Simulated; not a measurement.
# TaS2: stress in a strained cell

TaS2 is deformed so: zz strain of +3 %. What stress and forces result, by LAPW, PAW and all-electron datasets made for the crystal?

Method: DFT PBEsol, scalar-relativistic.

### 1 The system as given

It takes space group P6_3/mmc (No. 194, hexagonal). Conventional cell: a = 3.314 Å, b = 3.314 Å, c = 12.097 Å, α = 90.00°, β = 90.00°, γ = 120.00°. Ta (site symmetry -6m2) is surrounded by 6 S at 2.47 Å. Around S (site symmetry 3m) lie 3 Ta at 2.47 Å.

Structure file:

```
Ta S
1.0
     3.31400    0.00000    0.00000
    -1.65700    2.87001    0.00000
     0.00000    0.00000   12.09700
Ta S
2 4
Direct
  0.00000 0.00000 0.25000
  0.00000 0.00000 0.75000
  0.33333 0.66667 0.12120
  0.66667 0.33333 0.62120
  0.33333 0.66667 0.37880
  0.66667 0.33333 0.87880
```

Atoms are numbered in the order of the input: Ta1, Ta2, S3, S4, S5, S6.

### 2 The deformed structure

Space group P6_3/mmc before, P6_3/mmc after.

### 3 LAPW, all electrons

File input.yaml:

```yaml
crystal:
  lattice:
    - [3.3140007846, 0.0, 0.0]
    - [-1.6570003923, 2.8700088676, 0.0]
    - [0.0, 0.0, 12.45991]
  atoms:
    - { symbol: Ta, position: [0.0, 0.0, 0.25] }
    - { symbol: Ta, position: [0.0, 0.0, 0.75] }
    - { symbol: S, position: [0.3333333333, 0.6666666667, 0.1212] }
    - { symbol: S, position: [0.6666666667, 0.3333333333, 0.6212] }
    - { symbol: S, position: [0.3333333333, 0.6666666667, 0.3788] }
    - { symbol: S, position: [0.6666666667, 0.3333333333, 0.8788] }
kpoints:
  mp_grid: { grid: [7, 7, 2] }
  band_path:
    path:
      - [0.0, 0.0, 0.0]
      - [0.5, 0.0, 0.0]
      - [0.3333333333, 0.3333333333, 0.0]
      - [0.0, 0.0, 0.0]
      - [0.0, 0.0, 0.5]
      - [0.5, 0.0, 0.5]
      - [0.3333333333, 0.3333333333, 0.5]
      - [0.0, 0.0, 0.5]
      - [0.5, 0.0, 0.5]
    npoints: 5
scf:
  occupations: { method: fermi_dirac, width: 0.01 }
hamiltonian:
  xc: pbesol
  pseudopotentials: { kind: all_electron, lapw: { basis_error: 0.0005 } }
output:
  forces: true
  stress: true
  eigenvalues: true
```

On the command line:

```sh
> dft run input.yaml --threads 2 --pin off --max-ram 8192MiB --backend cpu --events-out ev --progress --plain --runs-dir out
```

What it wrote, cut to the lines that bear on the results:

```text
LAPW: plane waves up to 8.647 Å⁻¹, error target 5.0e-4 eV per atom; small_component_spin mean_spin; S in spheres of 1.071 Å, 14 of its electrons in bands, Dirac shells []; Ta in spheres of 1.426 Å, 43 of its electrons in bands, Dirac shells []
[...]
Pseudopotentials: kind: all_electron
Pseudopotential: Ta, LAPW, valence charge 43, Koelling and Harmon's equation, gaussian nucleus
Pseudopotential: S, LAPW, valence charge 14, Koelling and Harmon's equation, gaussian nucleus
Functional definition: PBEsol
[...]
Crystal: 6 atoms, lattice volume = 118.509 Å³
Basis set: ecut = 284.8465669033488 eV, 1289 PW (Γ), exchange–correlation at level 2
Bands: 86, of which v1, the nominal top of the filled ones, is band 71 counted from 1 (70 counted from 0)
Symmetry: 24 space group operations
Space group: P63/mmc (ITA 194), of the structure as read, at distance tolerance 4.9e-5 Å
k-points: 16 of 98
[...]
SCF iter   1: F=—  HF=-892276.518892 eV  |F-HF|=—  |Δ(HF+E_count)|=         —  Δρ=4.00e-2  dr2=2.41e0  ethr=1.69e-3  ⟨swp⟩=2.0  Hψ=8832  notcnv=0
[...]
the basis was enlarged: its passes take 8.1 MiB over the memory plan, 2 of 2 planned eigensolver slots
[...]
SCF iter   9: F=-892275.426486 eV  HF=-892275.426486 eV  |F-HF|=9.86e-8  |Δ(HF+E_count)|=   8.53e-7  Δρ=1.18e-5  dr2=7.81e-8  ethr=1.18e-9  ⟨swp⟩=2.0  Hψ=3889  notcnv=0
[...]
NSCF: frozen V_eff on 41 k-points
SCF converged after 9 iterations
Free energy (F): -892275.426486 eV
[...]
E sigma→0 (E₀):  -892275.425434 eV
Entropy (-TS):   -0.002105 eV (-0.351 meV/atom)
Fermi energy:    11.641226 eV
[...]
--- Forces (eV/Å), atoms counted from 1 ---
  atom   1  Ta     0.00000000    -0.00000000     0.00000000
  atom   2  Ta     0.00000000     0.00000000     0.00000000
  atom   3  S     -0.00000000     0.00000000     0.90251650
  atom   4  S      0.00000000    -0.00000000     0.90251650
  atom   5  S      0.00000000     0.00000000    -0.90251650
  atom   6  S     -0.00000000    -0.00000000    -0.90251650
[...]
--- Stress (GPa, compression-positive) ---
       -3.853931      -0.000000       0.000000
       -0.000000      -3.853931       0.000000
        0.000000       0.000000      -7.986624
  P = ⅓ Tr σ = -5.2315 GPa (-52.315 kbar)
--- Band table (eV; the first three rows and the last of 16) ---
[...]
```

Run time: 27 s. Hardware: 2 threads of Intel Xeon 6975P-C (Granite Rapids), shared host; peak memory 0.68 GiB.

Result: pressure -5.23 GPa; no gap; largest force 0.903 eV/Å.

### 4 PAW on the default files

Edit input.yaml of step 3 so:

```diff
@@ -14,14 +14,2 @@
   mp_grid: { grid: [7, 7, 2] }
-  band_path:
-    path:
-      - [0.0, 0.0, 0.0]
-      - [0.5, 0.0, 0.0]
-      - [0.3333333333, 0.3333333333, 0.0]
-      - [0.0, 0.0, 0.0]
-      - [0.0, 0.0, 0.5]
-      - [0.5, 0.0, 0.5]
-      - [0.3333333333, 0.3333333333, 0.5]
-      - [0.0, 0.0, 0.5]
-      - [0.5, 0.0, 0.5]
-    npoints: 5
 scf:
@@ -30,3 +18,3 @@
   xc: pbesol
-  pseudopotentials: { kind: all_electron, lapw: { basis_error: 0.0005 } }
+  pseudopotentials: { kind: paw }
 output:
@@ -35 +23,2 @@
   eigenvalues: true
+  efg: { contact_densities: true }
```

On the command line:

```sh
> dft run input.yaml --threads 2 --pin off --max-ram 8192MiB --backend cpu --events-out ev --progress --plain --runs-dir out
```

What it wrote:

```text
Ta: output.efg is read without spin–orbit coupling, which moves field gradients at and beside such atoms by some per cent and up to a factor of two; PAW files take it under magnetization.noncollinear and magnetization.spin_orbit
Engine: dft
Pseudopotentials: kind: paw
Pseudopotential: Ta, paw, valence charge 13, recommended cutoff 420 eV (normal)
Pseudopotential: S, paw, valence charge 6, recommended cutoff 420 eV (normal)
Functional definition: PBEsol
  exchange = pbesol_x
  correlation = pbesol_c
Crystal: 6 atoms, lattice volume = 118.509 Å³
Basis set: ecut = 420 eV, 2357 PW (Γ), exchange–correlation on 48×48×180 points (8 copies of the dense FFT grid, shifted against one another)
Bands: 31, of which v1, the nominal top of the filled ones, is band 25 counted from 1 (24 counted from 0)
Symmetry: 24 space group operations
Space group: P63/mmc (ITA 194), of the structure as read, at distance tolerance 4.9e-5 Å
k-points: 16 of 98
Non-local potential: Ta, projectors of the file, l = 0: 3, l = 1: 2, l = 2: 2, l = 3: 1
Non-local potential: S, projectors of the file, l = 0: 2, l = 1: 2, l = 2: 2
PAW form: soft (Blöchl's): semilocal exchange-correlation on the pseudo side does not see the compensation charge
PAW frozen core: Ta, regenerated for the run's functional, and the local potential with it (the file was generated under x = pbe(κ = 0.804, μ = 0.2195149727645171), c = pbe(β = 0.06672455060314922))
PAW frozen core: S, regenerated for the run's functional, and the local potential with it (the file was generated under x = pbe(κ = 0.804, μ = 0.2195149727645171), c = pbe(β = 0.06672455060314922))
PAW one-centre angular grid: Ta, 590 points (default); XC on 64 Gauss nodes
PAW one-centre angular grid: S, 110 points (default); XC on 64 Gauss nodes
Initial density: superposition of atomic densities (neutral atoms: chi_scale 0, normalization atom), corrected by the library's trained network
Initial wavefunctions: pseudopotential atomic-orbital guess
Functional: x = pbesol(κ = 0.804, μ = 0.12345679012345678), c = pbesol(β = 0.046)
SCF iter   1: F=—  HF=-23159.188650 eV  |F-HF|=—  |Δ(HF+E_count)|=         —  Δρ=6.04e-3  dr2=7.23e-2  ethr=1.77e-3  ⟨swp⟩=6.1  Hψ=2281  notcnv=0
preconditioner: auto → LDOS  [metal: Δε(μ)=0.029 eV  Ē_g=8.007 eV  σ=0.010 eV  W_gap=0.48  n_scr=26 (ndim 8)  ℏωp=19.9 eV  f_vac=0.012  D(μ)=6.59/eV (n_scr^D=66)  β→1.0]
SCF iter   2: F=—  HF=-23159.184570 eV  |F-HF|=—  |Δ(HF+E_count)|=   4.08e-3  Δρ=2.08e-3  dr2=3.89e-3  ethr=1.45e-4  ⟨swp⟩=2.5  Hψ=884  notcnv=0  defer=22
SCF iter   3: F=—  HF=-23159.184360 eV  |F-HF|=—  |Δ(HF+E_count)|=   2.10e-4  Δρ=9.89e-4  dr2=3.65e-3  ethr=7.79e-6  ⟨swp⟩=2.2  Hψ=832  notcnv=0  defer=22
SCF iter   4: F=—  HF=-23159.183787 eV  |F-HF|=—  |Δ(HF+E_count)|=   5.73e-4  Δρ=3.22e-4  dr2=1.76e-4  ethr=7.29e-6  ⟨swp⟩=2.1  Hψ=723  notcnv=0  defer=22
SCF iter   5: F=—  HF=-23159.183761 eV  |F-HF|=—  |Δ(HF+E_count)|=   2.61e-5  Δρ=1.22e-4  dr2=3.02e-5  ethr=3.53e-7  ⟨swp⟩=2.0  Hψ=735  notcnv=0  defer=22
SCF iter   6: F=—  HF=-23159.183749 eV  |F-HF|=—  |Δ(HF+E_count)|=   1.21e-5  Δρ=3.92e-5  dr2=1.19e-6  ethr=6.04e-8  ⟨swp⟩=2.0  Hψ=680  notcnv=0  defer=22
SCF iter   7: F=-23159.183749 eV  HF=-23159.183749 eV  |F-HF|=4.98e-9  |Δ(HF+E_count)|=   4.62e-7  Δρ=1.03e-5  dr2=8.26e-8  ethr=2.00e-10  ⟨swp⟩=8.6  Hψ=2431  notcnv=0
SCF 1 converged in 7 iterations: F = -23159.183749 eV  dr2 = 8.26e-8
SCF converged after 7 iterations
Free energy (F): -23159.183749 eV
Harris-Foulkes:  -23159.183749 eV  (|F-HF|=4.98e-9)
Internal energy: -23159.181656 eV  (E = F + TS)
E sigma→0 (E₀):  -23159.182703 eV
Entropy (-TS):   -0.002093 eV (-0.349 meV/atom)
Fermi energy:    9.188423 eV
--- Per-component energies (eV) ---
  E_band       = -398.474705
  E_kinetic    = 1155.283314
  E_local      = -2926.497177  (includes V_loc(G=0)·N_el)
  E_nonlocal   = 147.760590
  E_hartree    = 1115.536527
  E_xc         = -817.638192
  E_vxc        = -756.016984  (∫ρ·V_xc dr)
  E_paw        = -18881.298111  (= ΣΔE_a)
  E_vpaw       = -250.087306  (= ΣTr[D̂ρ^β])
  E_aug_tail   = 0.000295  (compensation charges beyond the density's cutoff)
  E_ewald      = -2953.003992
  E_core_change = 0.675090  (= ΣΔE_core)
  E_smearing   = -0.002093  (= −TS)
  E_closure    = -0.000000  (closes the sum)
  Σ components = -23159.183749   (vs F -23159.183749, Δ=0.00e0)
--- Forces (eV/Å), atoms counted from 1 ---
  atom   1  Ta    -0.00000000    -0.00000000     0.00000000
  atom   2  Ta     0.00000000     0.00000000     0.00000000
  atom   3  S      0.00000000    -0.00000000     0.90580488
  atom   4  S     -0.00000000     0.00000000     0.90580488
  atom   5  S      0.00000000    -0.00000000    -0.90580488
  atom   6  S     -0.00000000     0.00000000    -0.90580488
  max |Σ_I F_I| component: 9.25e-18 eV/Å
--- Stress (GPa, compression-positive) ---
       -3.907355       0.000000       0.000000
        0.000000      -3.907355       0.000000
        0.000000       0.000000      -8.025032
  P = ⅓ Tr σ = -5.2799 GPa (-52.799 kbar)
--- PAW observables at the nuclei: V_zz in 10²¹ V/m², potentials from the cell's mean, atoms counted from 1 ---
  atom   1  Ta V_zz =   -15.615089   η = 0.0000   by run symmetry: allowed
            electrostatic potential = -14487.545791 V   contact ρ = 8144145.084487 e/Å³
  atom   2  Ta V_zz =   -15.615089   η = 0.0000   by run symmetry: allowed
            electrostatic potential = -14487.545791 V   contact ρ = 8144145.084487 e/Å³
  atom   3  S  V_zz =    -2.627523   η = 0.0000   by run symmetry: allowed
            electrostatic potential = -1636.852707 V   contact ρ = 19702.985158 e/Å³
  atom   4  S  V_zz =    -2.627523   η = 0.0000   by run symmetry: allowed
            electrostatic potential = -1636.852707 V   contact ρ = 19702.985158 e/Å³
  atom   5  S  V_zz =    -2.627523   η = 0.0000   by run symmetry: allowed
            electrostatic potential = -1636.852707 V   contact ρ = 19702.985158 e/Å³
  atom   6  S  V_zz =    -2.627523   η = 0.0000   by run symmetry: allowed
            electrostatic potential = -1636.852707 V   contact ρ = 19702.985158 e/Å³
--- Band table (eV; the first three rows and the last of 16) ---
  k-point 0: bands = ["-58.7310", "-58.7310", "-25.2429", "-25.2428", "-25.1078", "-25.1078", "-25.1078", "-25.1078", "-4.8541", "-4.6103", "-3.5215", "-3.0915", "3.0556", "4.1339", "6.5427", "6.9868", "6.9868", "7.0199", "7.0199", "8.0712", "8.0712", "8.1034", "8.1034", "8.7554", "9.6188", "10.6638", "12.3833", "12.3833", "12.3912", "12.3912", "12.4936"]
  k-point 1: bands = ["-58.7309", "-58.7309", "-25.2428", "-25.2428", "-25.1078", "-25.1078", "-25.1078", "-25.1078", "-4.7480", "-4.7480", "-3.2939", "-3.2939", "3.5096", "3.5096", "7.0031", "7.0031", "7.0031", "7.0031", "7.5299", "7.5299", "8.0877", "8.0877", "8.0877", "8.0877", "10.3509", "10.3509", "12.3742", "12.3742", "12.3742", "12.3742", "12.5400"]
  k-point 2: bands = ["-58.7282", "-58.7282", "-25.2317", "-25.2316", "-25.1680", "-25.1680", "-25.1217", "-25.1217", "-4.5710", "-4.3309", "-3.4052", "-3.0114", "3.4126", "4.4754", "6.1550", "6.1953", "6.2214", "7.2172", "7.2448", "7.2726", "7.6242", "7.7019", "7.8429", "8.7683", "9.5199", "10.0218", "11.8710", "12.2058", "12.3839", "12.4060", "12.5849"]
  k-point 15: bands = ["-58.7150", "-58.7150", "-25.3611", "-25.3611", "-25.2748", "-25.2748", "-25.1779", "-25.1779", "-2.8084", "-2.8084", "-2.6121", "-2.6121", "4.2944", "4.2944", "4.3981", "4.3981", "5.5400", "5.5400", "5.9313", "5.9313", "6.3695", "6.3695", "7.4351", "7.4351", "9.6621", "9.6621", "12.0364", "12.0364", "13.0491", "13.0491", "13.8513"]
```

Wall time 2.2 s (2 threads of Intel Xeon 6975P-C (Granite Rapids), shared host); peak memory 0.51 GiB.

Read from it: pressure -5.28 GPa; no gap; largest force 0.906 eV/Å; Vzz Ta1 -15.62 (η = 0.00), S3 -2.63 (η = 0.00) (10²¹ V/m²).

[end of part 1 of 2]
